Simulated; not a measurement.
**TaInS2: computed DOS**

```cif
data_structure
_symmetry_space_group_name_H-M 'P-6m2'
_symmetry_Int_Tables_number 187
_cell_length_a 3.3158
_cell_length_b 3.3158
_cell_length_c 8.8304
_cell_angle_alpha 90.000
_cell_angle_beta 90.000
_cell_angle_gamma 120.000
_cell_volume 84.08
loop_
_atom_site_label
_atom_site_type_symbol
_atom_site_symmetry_multiplicity
_atom_site_Wyckoff_symbol
_atom_site_fract_x
_atom_site_fract_y
_atom_site_fract_z
_atom_site_occupancy
Ta1 Ta 1 b 0.00000 0.00000 0.50000 1
In1 In 1 e 0.66667 0.33333 0.00000 1
S1 S 2 i 0.66667 0.33333 0.67589 1
```

The runs use the primitive cell with vectors (3.316, 0.000, 0.000), (-1.658, 2.872, 0.000), (0.000, 0.000, 8.830) Å, to which the k mesh refers.

The cell is the one relaxed in the Materials Project (mp-22332), not relaxed further here; entries there can be hypothetical.

Spin–orbit coupling is left out, though it moves levels of the heavy atoms by tenths of an eV or more.

Computed with DFT, r2SCAN, all-electron LAPW, scalar-relativistic.

Numerical set-up: a Γ-centred 14×14×5 k mesh, Fermi–Dirac smearing of 0.05 eV, basis error target 1 meV/atom, no spin polarisation.

States per eV and cell, averaged over 0.4 eV, from -8.6 to 6.0 eV, with energies (bin centres) from the Fermi level; empty bins are left out. The partial columns, the largest 5 alone, are projections on Löwdin-orthogonalised atomic shells (those that the program's projection atoms carry: the occupied ones and, for some elements, an empty d or f shell; other empty shells have no column), summed over atoms of an element. Weights on diffuse s and p shells depend on that basis and aren't pure angular character.

```csv
E (eV),total,S 3p,Ta 5d,In 5p,In 5s,S 3s
-8.5,0.01,0.00,0.00,0.00,0.01,0.00
-8.1,0.21,0.06,0.01,0.02,0.10,0.00
-7.7,0.40,0.11,0.02,0.06,0.19,0.01
-7.3,0.45,0.13,0.03,0.09,0.18,0.01
-6.9,0.54,0.18,0.04,0.12,0.18,0.01
-6.5,1.95,1.05,0.31,0.18,0.22,0.05
-6.1,1.72,1.01,0.31,0.12,0.12,0.03
-5.7,3.56,2.10,0.63,0.22,0.34,0.08
-5.3,3.72,2.41,0.64,0.17,0.22,0.12
-4.9,1.38,0.84,0.28,0.08,0.05,0.05
-4.5,1.77,1.05,0.34,0.11,0.18,0.04
-4.1,2.73,1.68,0.51,0.19,0.24,0.05
-3.7,2.55,1.71,0.51,0.12,0.12,0.03
-3.3,3.84,2.58,0.77,0.18,0.20,0.04
-2.9,2.64,1.83,0.63,0.07,0.03,0.01
-2.5,3.20,2.25,0.58,0.19,0.08,0.03
-2.1,2.40,1.55,0.28,0.36,0.11,0.04
-1.7,1.46,0.70,0.11,0.46,0.12,0.04
-1.3,0.50,0.06,0.07,0.23,0.11,0.01
-0.9,1.18,0.17,0.60,0.19,0.13,0.02
-0.5,2.50,0.34,1.65,0.25,0.12,0.02
-0.1,1.57,0.28,0.81,0.20,0.19,0.02
0.3,0.99,0.16,0.43,0.19,0.15,0.01
0.7,0.57,0.07,0.14,0.18,0.15,0.01
1.1,0.51,0.03,0.04,0.28,0.14,0.01
1.5,0.63,0.05,0.11,0.30,0.11,0.02
1.9,1.19,0.14,0.34,0.47,0.11,0.06
2.3,1.32,0.18,0.47,0.42,0.08,0.07
2.7,3.10,0.54,1.57,0.55,0.11,0.09
3.1,3.69,0.75,2.08,0.39,0.10,0.09
3.5,3.19,0.47,1.82,0.42,0.08,0.09
3.9,4.04,0.68,2.23,0.44,0.07,0.14
4.3,2.51,0.54,1.10,0.42,0.05,0.10
4.7,3.37,0.82,1.31,0.62,0.09,0.12
5.1,2.73,0.46,0.62,0.84,0.06,0.11
5.5,1.75,0.26,0.31,0.47,0.05,0.06
5.9,2.17,0.34,0.36,0.62,0.05,0.06
```

Which of the resolved shells contributes most within 0.3 eV of the Fermi level?

Ta 5d, with 50 % of all states there; S 3p follows with 18 %.

The run behind this (4 atoms in its input) needed 4.1 min on one thread (processor not recorded). The program was a development build.
